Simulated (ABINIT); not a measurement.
Runs of ABINIT 10.8.3 (patched build) on Mg2Ge. It takes space group Fm-3m (No. 225, cubic). Conventional cell: a = 6.378 Å, b = 6.378 Å, c = 6.378 Å, α = 90.00°, β = 90.00°, γ = 90.00°. Ge (site symmetry m-3m) is surrounded by 8 Mg at 2.76 Å. Mg (site symmetry -43m) has 4 Ge at 2.76 Å as nearest neighbours. 

```csv
level,V0 of scaled cells (Å³/atom),B0 (GPa)
PBEsol,(c),53
AM05,(a),52
RPBE,22.69,47
LDA,20.75,57
BLYP,22.63,(b)
```

Alike in all rows: task equation of state; potentials or basis JTH PAW PBE v2.0; no spin polarisation; cell as given; k mesh 7 × 7 × 7; cutoff (eV) 707; smearing fermi-dirac 0.05 eV.

**Question.** Fill in the values left out.

**Answer.** (a) 21.54; (b) 45; (c) 21.47.

Caveats: pressures at fixed basis lie under the slope of the energies; the PAW data sets were made with another functional, which shifts forces and pressure a little.

Runs at the PBE level aren't shown here.

Timing: 5 timed runs behind this (inputs of 3 atoms) needed 4.7 to 5.8 min of wall time each (median 5.4 min), on one thread of Arm Neoverse V1. Of these: LDA equation of state, 4.7 min; AM05 equation of state, 5.8 min. This isn't a like-for-like benchmark. The hosts were shared with other jobs.
